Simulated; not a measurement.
# AgI: computed DOS

```cif
data_structure
_symmetry_space_group_name_H-M 'P 1'
_symmetry_Int_Tables_number 1
_cell_length_a 4.5800
_cell_length_b 4.5800
_cell_length_c 6.0000
_cell_angle_alpha 90.000
_cell_angle_beta 90.000
_cell_angle_gamma 90.000
_cell_volume 125.86
loop_
_atom_site_label
_atom_site_type_symbol
_atom_site_fract_x
_atom_site_fract_y
_atom_site_fract_z
_atom_site_occupancy
Ag1 Ag 0.00000 0.00000 0.00000 1
Ag2 Ag 0.50000 0.50000 0.00000 1
I1 I 0.50000 0.00000 0.30000 1
I2 I 0.00000 0.50000 0.70000 1
```

The runs use the primitive cell with vectors (4.580, 0.000, 0.000), (0.000, 4.580, 0.000), (0.000, 0.000, 6.000) Å, to which the k mesh refers.

The cell is COD entry 1509387, as deposited and not checked against the literature; nothing was relaxed.

Spin–orbit coupling is left out, though it moves levels of the heavy atoms by tenths of an eV or more.

Level of theory: DFT, PBE, all-electron LAPW, scalar-relativistic.

Sampling and basis: a Γ-centred 6×6×5 k mesh, Fermi–Dirac smearing of 0.02 eV, basis error target 1 meV/atom, no spin polarisation.

States per eV and cell, averaged over 0.6 eV, from -5.1 to 3.7 eV, with energies (bin centres) from the valence-band top; empty bins are left out. The partial columns, the largest 4 alone, are projections on Löwdin-orthogonalised atomic shells (those that the program's projection atoms carry: the occupied ones and, for some elements, an empty d or f shell; other empty shells have no column), summed over atoms of an element. Weights on diffuse s and p shells depend on that basis and aren't pure angular character.

```csv
E (eV),total,Ag 4d,I 5p,Ag 5s,I 5s
-4.9,0.01,0.00,0.01,0.00,0.00
-4.3,8.07,3.86,3.31,0.79,0.07
-3.7,11.77,8.23,3.12,0.26,0.09
-3.1,13.54,11.94,1.26,0.22,0.06
-2.5,5.75,4.25,1.21,0.18,0.04
-1.9,2.45,1.05,1.28,0.06,0.01
-1.3,5.77,2.08,3.47,0.12,0.02
-0.7,5.15,1.42,3.59,0.05,0.01
-0.1,0.82,0.20,0.61,0.00,0.00
1.7,0.04,0.00,0.01,0.02,0.01
2.3,0.35,0.00,0.11,0.19,0.03
2.9,2.04,0.02,0.60,1.17,0.10
3.5,3.63,0.04,0.77,2.24,0.05
```

(1) Which of the resolved shells contributes most in the top eV of the valence band?

(2) Where is the centre of the filled Ag 4d states between -13 eV and the top of the filled states?

Results:

(1) I 5p, with 70 % of all states there; Ag 4d follows with 27 %.

(2) -3.10 eV from the valence-band top.

Cost: the run behind this (4 atoms in its input) took 56 s on one thread (processor not recorded). The program was a development build.
